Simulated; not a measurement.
# TaRu under pressure

Theory: DFT r2SCAN, scalar-relativistic, plane waves, PAW. Settings: 500 eV cutoff, 14×14×12 k-mesh, Gaussian smearing of 0.10 eV, no spin polarisation.

Starting point, cell and atoms relaxed:

```
CELL_PARAMETERS angstrom
3.04340 0.00000 0.00000
0.00000 3.04340 0.00000
0.00000 0.00000 3.39360
ATOMIC_POSITIONS crystal
Ta 0.50000 0.50000 0.50000
Ru 0.00000 0.00000 0.00000
```

Cell and atoms are relaxed at each pressure within the symmetry of the start, at zero temperature, so transitions that lower the symmetry aren't seen. The k-mesh given is that at zero pressure and may differ at others. a, b and c are the lengths of the cell vectors above.

Spin–orbit coupling is left out, which can shift energies with elements as heavy as these.

```tsv
P (GPa)	V (Å³/atom)	V/V0	a (Å)	b (Å)	c (Å)
-2	15.84	1.008	3.051	3.051	3.402
0	15.72	1.000	3.043	3.043	3.394
2	15.60	0.993	3.037	3.037	3.384
5	15.44	0.982	3.026	3.026	3.373
10	15.18	0.966	3.009	3.009	3.354
20	14.73	0.938	2.979	2.979	3.320
40	14.00	0.891	2.929	2.929	3.264
```

**Question.** What bulk modulus and pressure derivative fit these points?

**Answer.** A third-order Birch–Murnaghan fit gives B0 = 271 GPa and B0' = 4.2.

Cost: 7 of the runs behind this (inputs of 2 atoms) needed 2.1 to 3.7 min of wall time each (median 2.5 min), on one thread of Arm Neoverse N1 or Intel Xeon at 2.5 GHz (Skylake/Cascade Lake). Of these: r2SCAN cell relaxation, 2.9 min. The hosts were shared with other jobs. The program was a development build.
